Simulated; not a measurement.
Input, command and steps of a relaxation.

```yaml
crystal:
  lattice:
    - [0.0, 4.1674087332, 4.1674087332]
    - [4.1674087332, 0.0, 4.1674087332]
    - [4.1674087332, 4.1674087332, 0.0]
  atoms:
    - { symbol: Co, position: [0.25, 0.25, 0.25], spin: 2.54 }
    - { symbol: Co, position: [0.0, 0.0, 0.0], spin: 2.54 }
    - { symbol: Ni, position: [0.625, 0.125, 0.625], spin: -0.94 }
    - { symbol: Ni, position: [0.625, 0.625, 0.125], spin: -0.94 }
    - { symbol: Ni, position: [0.125, 0.625, 0.625], spin: -0.94 }
    - { symbol: Ni, position: [0.625, 0.625, 0.625], spin: -0.94 }
    - { symbol: O, position: [0.8510689112, 0.3829770296, 0.3829770296] }
    - { symbol: O, position: [0.3829770296, 0.3829770296, 0.3829770296] }
    - { symbol: O, position: [0.8670229704, 0.3989310888, 0.8670229704] }
    - { symbol: O, position: [0.8670229704, 0.8670229704, 0.3989310888] }
    - { symbol: O, position: [0.3829770296, 0.3829770296, 0.8510689112] }
    - { symbol: O, position: [0.3829770296, 0.8510689112, 0.3829770296] }
    - { symbol: O, position: [0.3989310888, 0.8670229704, 0.8670229704] }
    - { symbol: O, position: [0.8670229704, 0.8670229704, 0.8670229704] }
basis:
  ecutwfc: 420
kpoints:
  mp_grid: { grid: [8, 8, 8] }
hamiltonian:
  xc: pbe
scf:
  occupations: { method: gaussian, width: 0.1 }
output:
  forces: true
  stress: true
  eigenvalues: true
  populations: true
magnetization:
  spin_polarized: true
relax:
  adjacent_minimum: "off"
  f_tol: 0.01
  max_steps: 30
```

```bash
dft run input.yaml --threads 4 --pin off --max-ram 9216MiB --backend cpu --events-out ev --progress --plain --runs-dir out
```

The calculation used DFT PBE, scalar-relativistic, plane waves, PAW.

The volume is held at 1.06 times that of the relaxed cell.

Of 3 frames 3 are shown, positions in Å and forces in eV/Å; the SCF threshold varies from step to step.

```xyz
14
Lattice="0.0000 4.1674 4.1674 4.1674 0.0000 4.1674 4.1674 4.1674 0.0000" Properties=species:S:1:pos:R:3:forces:R:3 pbc="T T T" step=1 free_energy_over_end_meV_per_atom=0.02
Co    2.0837    2.0837    2.0837    0.0000    0.0000    0.0000
Co    0.0000    0.0000    0.0000    0.0000    0.0000    0.0000
Ni    3.1256    5.2093    3.1256    0.0000    0.0000    0.0000
Ni    3.1256    3.1256    5.2093    0.0000    0.0000    0.0000
Ni    5.2093    3.1256    3.1256    0.0000    0.0000    0.0000
Ni    5.2093    5.2093    5.2093    0.0000    0.0000    0.0000
O     3.1920    5.1428    5.1428    0.0167   -0.0167   -0.0167
O     3.1920    3.1920    3.1920    0.0167    0.0167    0.0167
O     5.2757    7.2265    5.2757    0.0167   -0.0167    0.0167
O     5.2757    5.2757    7.2265    0.0167    0.0167   -0.0167
O     5.1428    5.1428    3.1920   -0.0167   -0.0167    0.0167
O     5.1428    3.1920    5.1428   -0.0167    0.0167   -0.0167
O     7.2265    5.2757    5.2757   -0.0167    0.0167    0.0167
O     7.2265    7.2265    7.2265   -0.0167   -0.0167   -0.0167
14
Lattice="0.0000 4.1674 4.1674 4.1674 0.0000 4.1674 4.1674 4.1674 0.0000" Properties=species:S:1:pos:R:3:forces:R:3 pbc="T T T" step=2 free_energy_over_end_meV_per_atom=0.01
Co    2.0837    2.0837    2.0837    0.0000    0.0000    0.0000
Co    0.0000    0.0000    0.0000    0.0000    0.0000    0.0000
Ni    3.1256    5.2093    3.1256    0.0000    0.0000    0.0000
Ni    3.1256    3.1256    5.2093    0.0000    0.0000    0.0000
Ni    5.2093    3.1256    3.1256    0.0000    0.0000    0.0000
Ni    5.2093    5.2093    5.2093    0.0000    0.0000    0.0000
O     3.1924    5.1424    5.1424    0.0126   -0.0126   -0.0126
O     3.1924    3.1924    3.1924    0.0126    0.0126    0.0126
O     5.2761    7.2261    5.2761    0.0126   -0.0126    0.0126
O     5.2761    5.2761    7.2261    0.0126    0.0126   -0.0126
O     5.1424    5.1424    3.1924   -0.0126   -0.0126    0.0126
O     5.1424    3.1924    5.1424   -0.0126    0.0126   -0.0126
O     7.2261    5.2761    5.2761   -0.0126    0.0126    0.0126
O     7.2261    7.2261    7.2261   -0.0126   -0.0126   -0.0126
14
Lattice="0.0000 4.1674 4.1674 4.1674 0.0000 4.1674 4.1674 4.1674 0.0000" Properties=species:S:1:pos:R:3:forces:R:3 pbc="T T T" step=3 free_energy_over_end_meV_per_atom=0.00
Co    2.0837    2.0837    2.0837    0.0000    0.0000    0.0000
Co    0.0000    0.0000    0.0000    0.0000    0.0000    0.0000
Ni    3.1256    5.2093    3.1256    0.0000    0.0000    0.0000
Ni    3.1256    3.1256    5.2093    0.0000    0.0000    0.0000
Ni    5.2093    3.1256    3.1256    0.0000    0.0000    0.0000
Ni    5.2093    5.2093    5.2093    0.0000    0.0000    0.0000
O     3.1934    5.1414    5.1414   -0.0006    0.0006    0.0006
O     3.1934    3.1934    3.1934   -0.0006   -0.0006   -0.0006
O     5.2771    7.2251    5.2771   -0.0006    0.0006   -0.0006
O     5.2771    5.2771    7.2251   -0.0006   -0.0006    0.0006
O     5.1414    5.1414    3.1934    0.0006    0.0006   -0.0006
O     5.1414    3.1934    5.1414    0.0006   -0.0006    0.0006
O     7.2251    5.2771    5.2771    0.0006   -0.0006   -0.0006
O     7.2251    7.2251    7.2251    0.0006    0.0006    0.0006
```

It took 78 s on 4 threads of Arm Neoverse V1 (shared host), peak memory 1.1 GiB.